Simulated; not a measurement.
# Sn12S24O: course of a relaxation

The calculation used DFT PBE, scalar-relativistic, plane waves, PAW. (420 eV cutoff, 2×2×2 k-mesh, shifted by half a step, Gaussian smearing of 0.01 eV, no spin polarisation)

What was changed: O interstitial, charge -2, atoms relaxed at the host's cell.

In a supercell of 37 atoms the defect feels its periodic images, and the cell reads as a metal on the mesh, so a level in the gap can't be told from a carrier in the bands.

Spin polarisation was left out.

Command:

```bash
dft run input.yaml --threads 4 --pin off --max-ram 10240MiB --backend cpu --events-out ev --progress --plain --runs-dir out
```

Input:

```yaml
crystal:
  lattice:
    - [-7.406249828, 0.0, -6.8276762004]
    - [3.703124914, 6.4140004978, -6.8276762004]
    - [3.703124914, -6.4140004978, -6.8276762004]
  atoms:
    - { symbol: Sn, position: [0.83885196, 0.3295454083, 0.8361225436] }
    - { symbol: Sn, position: [0.5004492977, 1.0014703887, 0.4908305775] }
    - { symbol: Sn, position: [0.6717224466, 0.1656255831, 0.1671479041] }
    - { symbol: Sn, position: [0.1713931139, 0.1640117023, 0.6688789626] }
    - { symbol: Sn, position: [0.6738707136, 0.6527238769, 0.6661901282] }
    - { symbol: Sn, position: [0.3369010599, 0.3332125879, 0.3343283338] }
    - { symbol: Sn, position: [0.0013175324, 0.0019044792, 0.0036847252] }
    - { symbol: Sn, position: [0.837189002, 0.831710403, 0.3355446989] }
    - { symbol: Sn, position: [0.5045792383, 0.4980086278, 0.0012090559] }
    - { symbol: Sn, position: [0.3267277047, 0.8276576858, 0.8393125112] }
    - { symbol: Sn, position: [1.0061606838, 0.4971906218, 0.5013754402] }
    - { symbol: Sn, position: [0.1702222122, 0.663937981, 0.1705272489] }
    - { symbol: S, position: [0.7686589717, 0.4198011374, 0.593078401] }
    - { symbol: S, position: [0.4312792186, 0.0941756751, 0.2560382254] }
    - { symbol: S, position: [0.5985554816, 0.2585900812, 0.9303638248] }
    - { symbol: S, position: [0.0978803191, 0.259935875, 0.4288338225] }
    - { symbol: S, position: [0.5983783374, 0.7577231563, 0.4270619747] }
    - { symbol: S, position: [0.264289765, 0.4258646153, 0.0956510569] }
    - { symbol: S, position: [0.9292686515, 0.0954726867, 0.7629337671] }
    - { symbol: S, position: [0.7602698137, 0.9277971716, 0.0960035603] }
    - { symbol: S, position: [0.430056222, 0.5913999993, 0.762076218] }
    - { symbol: S, position: [0.2639795687, 0.9241628953, 0.5957194808] }
    - { symbol: S, position: [0.9318514448, 0.5903630737, 0.2644546927] }
    - { symbol: S, position: [0.0941846411, 0.7581137436, 0.9294668611] }
    - { symbol: S, position: [0.4097823967, 0.2378585015, 0.5725211975] }
    - { symbol: S, position: [0.0772564905, 0.9036639828, 0.2413824734] }
    - { symbol: S, position: [0.2432141247, 0.0688335409, 0.9090084561] }
    - { symbol: S, position: [0.7421762088, 0.0729678429, 0.4054733872] }
    - { symbol: S, position: [0.2426611736, 0.5712392811, 0.4095540744] }
    - { symbol: S, position: [0.909428247, 0.2374717755, 0.0765045284] }
    - { symbol: S, position: [0.5698360005, 0.8948701895, 0.7397164409] }
    - { symbol: S, position: [0.4085190017, 0.7373062299, 0.0744047686] }
    - { symbol: S, position: [0.0768847102, 0.4049695811, 0.7396963675] }
    - { symbol: S, position: [0.9132754768, 0.7353484073, 0.574806688] }
    - { symbol: S, position: [0.5774534471, 0.4026376674, 0.2411851648] }
    - { symbol: S, position: [0.7414844247, 0.570295205, 0.907123403] }
    - { symbol: O, position: [0.6436417697, 0.9703295027, 0.8053234795] }
  host:
    lattice:
      - [3.703124914, 0.0, 0.0]
      - [-1.851562457, 3.2070002489, 0.0]
      - [0.0, 0.0, 6.8276762004]
    atoms:
      - { symbol: Sn, position: [0.0, 0.0, 0.0] }
      - { symbol: S, position: [0.3333333333, 0.6666666667, 0.2164499868] }
      - { symbol: S, position: [0.6666666667, 0.3333333333, 0.7835500132] }
total_charge: -2
basis:
  ecutwfc: 420
  xc_grid: 2
kpoints:
  mp_grid: { grid: [2, 2, 2], shift: [0.5, 0.5, 0.5] }
hamiltonian:
  xc: pbe
scf:
  occupations: { method: gaussian, width: 0.01 }
output:
  forces: true
  stress: false
  eigenvalues: true
  charged_corrections:
    defect_position: [0.83333333, 0.83333333, 0.83333333]
    epsilon: [[16.6789, 0.0, 0.0], [0.0, 16.6789, 0.0], [0.0, 0.0, 3.6595]]
  write_density: true
  write_potential: true
  elf: true
  volumetric_format: npy
relax:
  adjacent_minimum: "off"
  f_tol: 0.025
  max_steps: 45
```

F is the free energy.

Steps:

| step | F − F(1) (eV) | largest force component (eV/Å) |
| --- | --- | --- |
| 1 | 0.0000 | 1.945 |
| 2 | 0.0199 | 1.082 |
| 3 | -0.1008 | 0.169 |
| 4 | -0.0913 | 0.130 |
| 5 | -0.1073 | 0.048 |
| 6 | -0.1079 | 0.018 |

Relaxed structure:

```
CELL_PARAMETERS angstrom
-7.40625 0.00000 -6.82768
3.70312 6.41400 -6.82768
3.70312 -6.41400 -6.82768
ATOMIC_POSITIONS crystal
Sn 0.83950 0.32985 0.83557
Sn 0.49915 0.00231 0.48979
Sn 0.67211 0.16664 0.16673
Sn 0.17173 0.16406 0.66916
Sn 0.67419 0.65215 0.66473
Sn 0.33765 0.33381 0.33401
Sn 0.00206 0.99920 0.00336
Sn 0.83563 0.83175 0.33651
Sn 0.50485 0.49901 0.00094
Sn 0.32569 0.82727 0.83894
Sn 0.00670 0.49727 0.50166
Sn 0.16978 0.66369 0.17105
S 0.76888 0.41843 0.59177
S 0.43085 0.09479 0.25379
S 0.59779 0.26059 0.92936
S 0.09894 0.25857 0.42951
S 0.59579 0.75732 0.42792
S 0.26489 0.42656 0.09381
S 0.93446 0.09055 0.76111
S 0.76395 0.92561 0.09763
S 0.42963 0.58920 0.76257
S 0.26167 0.92569 0.59439
S 0.93111 0.59132 0.26384
S 0.09064 0.75675 0.93335
S 0.40884 0.23809 0.57487
S 0.07612 0.90332 0.24190
S 0.24226 0.07030 0.90940
S 0.74210 0.07285 0.40671
S 0.24335 0.57278 0.40932
S 0.91092 0.23769 0.07663
S 0.56975 0.89756 0.73447
S 0.40841 0.73690 0.07596
S 0.07949 0.40402 0.74010
S 0.91113 0.73528 0.57486
S 0.57831 0.40526 0.23994
S 0.74364 0.57021 0.90823
O 0.64167 0.97153 0.80963
```

The run converged. It took 4.7 min on 4 threads of Arm Neoverse V1, on a shared host, peak memory 3.5 GiB.